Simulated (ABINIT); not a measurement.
The system is LaN.

```
La N
1.0
     4.45848    0.00000    0.00000
     0.00000    4.45848    0.00000
     0.00000    0.00000    3.75611
La N
2 2
Direct
  0.00000 0.50000 0.73851
  0.50000 0.00000 0.26149
  0.00000 0.00000 0.00000
  0.50000 0.50000 0.00000
```

The cell comes from a database or a generator and needn't be the stable form of this composition.

| Item | Value |
| --- | --- |
| Program | ABINIT 10.8.3 (patched build) |
| Task | relaxation of cell and atoms |
| Functional | PBEsol |
| Potentials or basis | JTH PAW PBE v2.0 |
| Cutoff | 707 eV |
| k mesh | 4 × 4 × 5 |
| Occupations | fermi-dirac, width 0.05 eV |
| Spin | no spin polarisation |

At the start: pressure -3.3 GPa; volume 18.67 Å³/atom.

Problem. How do energy, volume and symmetry change on relaxing?

Solution. Over 11 steps the energy falls by 10.9 meV/atom and the volume is 17.55 Å³/atom (-6.0 %); space group P4/nmm (No. 129, to 0.05 Å).

Step by step:
```csv
step,energy change (eV),largest force (eV/Å),pressure (GPa),volume (Å³)
1,0.0000,0.0676,-3.34,74.66
2,-0.0134,0.0606,-2.19,73.90
3,-0.0241,0.2781,-0.03,72.48
4,-0.0258,0.2707,0.07,72.30
5,-0.0402,0.0199,0.54,70.34
6,-0.0414,0.0269,0.13,70.45
7,-0.0425,0.0626,-0.25,70.50
8,-0.0432,0.0578,-0.31,70.41
9,-0.0436,0.0247,-0.16,70.27
10,-0.0437,0.0041,-0.03,70.21
11,-0.0437,0.0001,0.00,70.20
```

Final structure:
```xyz
4
Lattice="4.4028 0.0000 0.0000 0.0000 4.4028 0.0000 0.0000 0.0000 3.6215" Properties=species:S:1:pos:R:3 pbc="T T T"
La    0.0000    2.2014    2.6178
La    2.2014    0.0000    1.0037
N     0.0000    0.0000    0.0000
N     2.2014    2.2014    0.0000
```

Caveat: the PAW data sets were made with another functional, which shifts forces and pressure a little.

Run time: a run of the PBEsol cell relaxation behind this (4 atoms in its input) took 12 min (wall time) on one thread of Arm Neoverse V1. Launch command: `abinit run.abi > log 2>&1`. The host was shared with other jobs.
